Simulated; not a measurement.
# Te₂Pt: a line through an energy map, part 2 of 2

Aim: follow the energy of Te2Pt (P-3m1, No. 164; 3 atoms in the cell) along one coordinate, total spin moment of the cell, held fixed, with the other held at volume per atom = 29.68 Å³.

DFT LDA, scalar-relativistic, plane waves, PAW.

### Step 7. Point (29.68 Å³, 0.333 μB)

The COD entry's cell or inner coordinates are ideal or old and differ from later refinements, so a difference from it is no clean test against experiment.

The input, input.yaml:

```yaml
crystal:
  lattice:
    - [4.3301308325, 0.0, 0.0]
    - [-2.1650654162, 3.7500033026, 0.0]
    - [0.0, 0.0, 5.4839865134]
  atoms:
    - { symbol: Te, position: [0.3333333333, 0.6666666667, 0.2633098786] }
    - { symbol: Te, position: [0.6666666667, 0.3333333333, 0.7366901214] }
    - { symbol: Pt, position: [0.0, 0.0, 0.0], spin: 0.333 }
basis:
  ecutwfc: 420
kpoints:
  mp_grid: { grid: [12, 12, 10] }
hamiltonian:
  xc: lda
  pseudopotentials: { kind: paw, paw: { folder: soft_1 } }
scf:
  occupations: { method: gaussian, width: 0.15 }
  lower_state_search: "off"
output:
  forces: true
  stress: true
  eigenvalues: true
  populations: true
magnetization:
  spin_polarized: true
  initial_magnetization: 0.3333
  spin_locking: { lock_magnetization: hard }
```

The run is started by

```
$ dft run input.yaml --threads 2 --pin off --max-ram 4096MiB --backend cpu --events-out ev --progress --plain --runs-dir out
```

The program printed, cut to the lines that bear on the results:

```text
Warning: <dir> the record states the generating functional pbe (its physics header spells it `PBE`), which answers neither for hamiltonian.xc's functional nor for the lda family's — results may be inconsistent (PPs are generated against a specific XC)
[...]
Warning: output.stress: scf.convergence.dr2_threshold = 1e-7 eV (the SCF's general default) is looser than the 3e-10 eV advised for a printed stress (1e-10 eV for each atom of the cell: 3). What an SCF threshold leaves in a stress goes as its square root, and in the free energy as the [...]
Warning: RAYON_NUM_THREADS=2 ignored (pool sized by the plan → 2); use --threads N
[...]
Pseudopotentials: kind: paw
Pseudopotential: Te, paw, valence charge 16, recommended cutoff 420 eV (normal), <dir>
Pseudopotential: Pt, paw, valence charge 18, recommended cutoff 420 eV (normal), <dir>
Functional definition: SPW92
[...]
Crystal: 3 atoms, lattice volume = 89.049 Å³
Basis set: ecut = 420 eV, 1765 PW (Γ)
Bands: 31, of which v1, the nominal top of the filled ones, is band 25 counted from 1 (24 counted from 0)
Symmetry: 12 space group operations
[...]
Magnetization: 0.3333 μB (25.1667 up, 24.8333 down)
Absolute magnetization: 0.3335 μB (∫|ρ↑−ρ↓|, with the PAW one-centre terms)
Spin contamination: 0.0000 ħ² per cell (⟨S²⟩ above its minimum at these occupations)
Per-site moments (μB) at R_I (Å): [(0.06552836167107784, 1.190911992702785), (0.06552836167107781, 1.190911992702785), (0.09969287667641179, 1.190911992702785)]
Free energy (F): -25901.021591 eV
[...]
E sigma→0 (E₀):  -25901.013753 eV
Entropy (-TS):   -0.015676 eV (-5.225 meV/atom)
Fermi energy:    9.722747 (↑ 9.921889, ↓ 9.523606) eV
[...]
--- Forces (eV/Å), atoms counted from 1 ---
  atom   1  Te     0.00000000    -0.00000000    -1.38466758
  atom   2  Te    -0.00000000     0.00000000     1.38466758
  atom   3  Pt     0.00000000    -0.00000000     0.00000000
[...]
--- Stress (GPa, compression-positive) ---
      -16.026220      -0.000000       0.000000
       -0.000000     -16.026220      -0.000000
        0.000000      -0.000000     -11.986253
  P = ⅓ Tr σ = -14.6796 GPa (-146.796 kbar)
--- Band table (eV; the first three rows and the last of 324) ---
[...]
--- Löwdin populations: 3 sites ---
  site symbol       q [e]    m [muB]
     0     Te     15.9904     0.1176
     1     Te     15.9904     0.1176
     2     Pt     17.8165     0.0904
  spilling = 0.004053 (of n_electrons = 50.000000)
```

It took 71 s on 2 threads of Arm Neoverse N1, shared host; peak memory 0.75 GiB.

### Step 8. Point (29.68 Å³, 0.417 μB)

Edit input.yaml of step 7 so:

```diff
@@ -8,3 +8,3 @@
     - { symbol: Te, position: [0.6666666667, 0.3333333333, 0.7366901214] }
-    - { symbol: Pt, position: [0.0, 0.0, 0.0], spin: 0.333 }
+    - { symbol: Pt, position: [0.0, 0.0, 0.0], spin: 0.417 }
 basis:
@@ -26,3 +26,3 @@
   spin_polarized: true
-  initial_magnetization: 0.3333
+  initial_magnetization: 0.4167
   spin_locking: { lock_magnetization: hard }
```

The run is started by

```
$ dft run input.yaml --threads 2 --pin off --max-ram 4096MiB --backend cpu --events-out ev --progress --plain --runs-dir out
```

The program printed, cut to the lines that bear on the results:

```text
[...]
SCF converged after 10 iterations
Stability checked in part: among states of this total moment the steps that led to this state did not find it unstable. No probe was made; neither looks for a lower state of another moment (fixed_total_moment; see scf.lower_state_search)
an eigenvalue changed by more than its tolerance at an iteration that met the thresholds in force, so the SCF went on 1 time: the last check found none over its tolerance
Magnetization: 0.4167 μB (25.2084 up, 24.7917 down)
Absolute magnetization: 0.4170 μB (∫|ρ↑−ρ↓|, with the PAW one-centre terms)
Spin contamination: 0.0000 ħ² per cell (⟨S²⟩ above its minimum at these occupations)
Per-site moments (μB) at R_I (Å): [(0.08295380304274644, 1.190911992702785), (0.0829538030427463, 1.190911992702785), (0.12140882279530883, 1.190911992702785)]
Free energy (F): -25901.002524 eV
[...]
E sigma→0 (E₀):  -25900.994566 eV
Entropy (-TS):   -0.015916 eV (-5.305 meV/atom)
Fermi energy:    9.702516 (↑ 9.960093, ↓ 9.444939) eV
[...]
--- Forces (eV/Å), atoms counted from 1 ---
  atom   1  Te     0.00000000    -0.00000000    -1.36838137
  atom   2  Te    -0.00000000     0.00000000     1.36838137
  atom   3  Pt     0.00000000     0.00000000     0.00000000
[...]
--- Stress (GPa, compression-positive) ---
      -15.978830      -0.000000       0.000000
       -0.000000     -15.978830      -0.000000
        0.000000      -0.000000     -11.920891
  P = ⅓ Tr σ = -14.6262 GPa (-146.262 kbar)
--- Band table (eV; the first three rows and the last of 324) ---
[...]
--- Löwdin populations: 3 sites ---
  site symbol       q [e]    m [muB]
     0     Te     15.9895     0.1485
     1     Te     15.9895     0.1485
     2     Pt     17.8186     0.1098
  spilling = 0.004048 (of n_electrons = 50.000000)
```

It took 71 s on 2 threads of Arm Neoverse N1, shared host; peak memory 0.75 GiB.

### Step 9. Point (29.68 Å³, 0.500 μB)

Edit input.yaml of step 8 so:

```diff
@@ -8,3 +8,3 @@
     - { symbol: Te, position: [0.6666666667, 0.3333333333, 0.7366901214] }
-    - { symbol: Pt, position: [0.0, 0.0, 0.0], spin: 0.417 }
+    - { symbol: Pt, position: [0.0, 0.0, 0.0], spin: 0.5 }
 basis:
@@ -26,3 +26,3 @@
   spin_polarized: true
-  initial_magnetization: 0.4167
+  initial_magnetization: 0.5
   spin_locking: { lock_magnetization: hard }
```

The run is started by

```
$ dft run input.yaml --threads 2 --pin off --max-ram 4096MiB --backend cpu --events-out ev --progress --plain --runs-dir out
```

The program printed, cut to the lines that bear on the results:

```text
Warning: <dir> the record states the generating functional pbe (its physics header spells it `PBE`), which answers neither for hamiltonian.xc's functional nor for the lda family's — results may be inconsistent (PPs are generated against a specific XC)
[...]
Warning: output.stress: scf.convergence.dr2_threshold = 1e-7 eV (the SCF's general default) is looser than the 3e-10 eV advised for a printed stress (1e-10 eV for each atom of the cell: 3). What an SCF threshold leaves in a stress goes as its square root, and in the free energy as the [...]
Warning: RAYON_NUM_THREADS=2 ignored (pool sized by the plan → 2); use --threads N
[...]
Pseudopotentials: kind: paw
Pseudopotential: Te, paw, valence charge 16, recommended cutoff 420 eV (normal), <dir>
Pseudopotential: Pt, paw, valence charge 18, recommended cutoff 420 eV (normal), <dir>
Functional definition: SPW92
[...]
Crystal: 3 atoms, lattice volume = 89.049 Å³
Basis set: ecut = 420 eV, 1765 PW (Γ)
Bands: 31, of which v1, the nominal top of the filled ones, is band 25 counted from 1 (24 counted from 0)
Symmetry: 12 space group operations
[...]
Magnetization: 0.5000 μB (25.2500 up, 24.7500 down)
Absolute magnetization: 0.5003 μB (∫|ρ↑−ρ↓|, with the PAW one-centre terms)
Spin contamination: 0.0001 ħ² per cell (⟨S²⟩ above its minimum at these occupations)
Per-site moments (μB) at R_I (Å): [(0.10069867476619346, 1.190911992702785), (0.10069867476619353, 1.190911992702785), (0.1419949151129734, 1.190911992702785)]
Free energy (F): -25900.978789 eV
[...]
E sigma→0 (E₀):  -25900.970481 eV
Entropy (-TS):   -0.016617 eV (-5.539 meV/atom)
Fermi energy:    9.688394 (↑ 9.999834, ↓ 9.376954) eV
[...]
--- Forces (eV/Å), atoms counted from 1 ---
  atom   1  Te     0.00000000    -0.00000000    -1.34925888
  atom   2  Te    -0.00000000     0.00000000     1.34925888
  atom   3  Pt     0.00000000    -0.00000000     0.00000000
[...]
--- Stress (GPa, compression-positive) ---
      -15.911669      -0.000000       0.000000
       -0.000000     -15.911669      -0.000000
        0.000000      -0.000000     -11.854989
  P = ⅓ Tr σ = -14.5594 GPa (-145.594 kbar)
--- Band table (eV; the first three rows and the last of 324) ---
[...]
--- Löwdin populations: 3 sites ---
  site symbol       q [e]    m [muB]
     0     Te     15.9884     0.1799
     1     Te     15.9884     0.1799
     2     Pt     17.8211     0.1280
  spilling = 0.004044 (of n_electrons = 50.000000)
```

Wall time 71 s (2 threads of Arm Neoverse N1, shared host); peak memory 0.75 GiB.

### Step 10. Results

This closing draws on all 2 parts.

```
total spin moment of the cell, held fixed (μB)  step  energy (meV/atom)  pressure (GPa)  absolute magnetic moment (μB per cell)  largest force on an atom (eV/Å)
                                         0.000     3                  0         −14.757                                    0.00                            1.405
                                         0.083     4                0.6         −14.752                                    0.08                            1.404
                                         0.167     5                2.5         −14.739                                    0.17                            1.401
                                         0.250     6                  6         −14.716                                    0.25                            1.395
                                         0.333     7                 10         −14.680                                    0.33                            1.385
                                         0.417     8                 17         −14.626                                    0.42                            1.368
                                         0.500     9                 25         −14.559                                    0.50                            1.349
```

Energies count from the lowest point of the line.

**Reading.** The highest point computed, at 0.500 μB, lies 25 meV/atom above the lowest. This is one cut through a surface in two coordinates; the map's lowest point lies off it. Spin-orbit coupling is left out for Pt, Te.
